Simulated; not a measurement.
**K: a sweep of one setting**

```
CELL_PARAMETERS angstrom
0.00000 3.39187 3.39187
3.39187 0.00000 3.39187
3.39187 3.39187 0.00000
ATOMIC_POSITIONS crystal
K 0.00000 0.00000 0.00000
```

Structure from Materials Project entry mp-10157 (possibly hypothetical), not relaxed further.

Method: DFT, r2SCAN, all-electron LAPW, scalar-relativistic.

Sampling and basis: a Γ-centred 11×11×11 k mesh, Fermi–Dirac smearing of 0.05 eV, basis error target 1 meV/atom, no spin polarisation. One setting is then changed at a time.

| basis error target (meV/atom) | free energy less the base's (meV/atom) | P (GPa) | cutoff chosen (eV) |
| --- | --- | --- | --- |
| 1 (base) | 0.0 | -0.05 | 48 |
| 3 | 0.4 | -0.05 | 40 |
| 10 | ? | -0.04 | 31 |
| 30 | ? | -0.02 | 24 |
| 0.1 | -0.2 | -0.05 | 67 |

Q: What belongs in the row "10", column "free energy less the base's (meV/atom)"?

A: 2.1.

Q: Give the missing entry: row "30", column "free energy less the base's (meV/atom)".

A: 7.9.

Time and hardware: 5 timed runs behind this took 0.83 to 2.8 s of wall time each (median 1.2 s), on one thread of Intel Xeon Platinum 8488C (Sapphire Rapids), where recorded. Some hosts were shared, and the program was a development build.
